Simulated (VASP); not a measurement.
The system is Cu3Pt.

```xyz
4
Lattice="3.7100 0.0000 0.0000 0.0000 3.7100 0.0000 0.0000 0.0000 3.7100" Properties=species:S:1:pos:R:3 pbc="T T T"
Cu    0.0000    1.8550    1.8550
Cu    1.8550    0.0000    1.8550
Cu    1.8550    1.8550    0.0000
Pt    0.0000    0.0000    0.0000
```

```yaml
Program: VASP 6.6.1
Task: relaxation of cell and atoms
Functional: PBEsol
Potentials_or_basis: VASP PAW PBE potentials, release 64 (Cu, Pt)
Cutoff: 600 eV
k_mesh: 10 × 10 × 10
Occupations: methfessel-paxton, width 0.1 eV
Spin: no spin polarisation
```

At the start: pressure -5.9 GPa; volume 12.77 Å³/atom.

**Question.** Where does the relaxation end?

**Answer.** Over 3 steps the energy falls by 7.9 meV/atom and the volume is 12.36 Å³/atom (-3.2 %); space group Pm-3m (No. 221, to 0.05 Å).

Step by step:
```tsv
step	energy change (eV)	largest force (eV/Å)	pressure (GPa)	volume (Å³)
1	0.0000	0.0000	-5.89	51.06
2	0.0086	0.0000	7.64	47.67
3	-0.0317	0.0000	-0.04	49.42
```

Final structure:
```cif
data_structure
_symmetry_space_group_name_H-M 'P 1'
_symmetry_Int_Tables_number 1
_cell_length_a 3.6698
_cell_length_b 3.6698
_cell_length_c 3.6698
_cell_angle_alpha 90.000
_cell_angle_beta 90.000
_cell_angle_gamma 90.000
_cell_volume 49.42
loop_
_atom_site_label
_atom_site_type_symbol
_atom_site_fract_x
_atom_site_fract_y
_atom_site_fract_z
_atom_site_occupancy
Cu1 Cu 0.00000 0.50000 0.50000 1
Cu2 Cu 0.50000 0.00000 0.50000 1
Cu3 Cu 0.50000 0.50000 0.00000 1
Pt1 Pt 0.00000 0.00000 0.00000 1
```

Caveat: the PAW data sets were made with another functional, which shifts forces and pressure a little.

The PBEsol cell relaxation behind this (4 atoms in its input) took 2 min of wall time on one MPI rank of Intel Xeon Platinum 8488C (Sapphire Rapids). Launch command: `mpirun -np 1 vasp_std > vasp.out`. The host was shared with other jobs, which can slow a run.
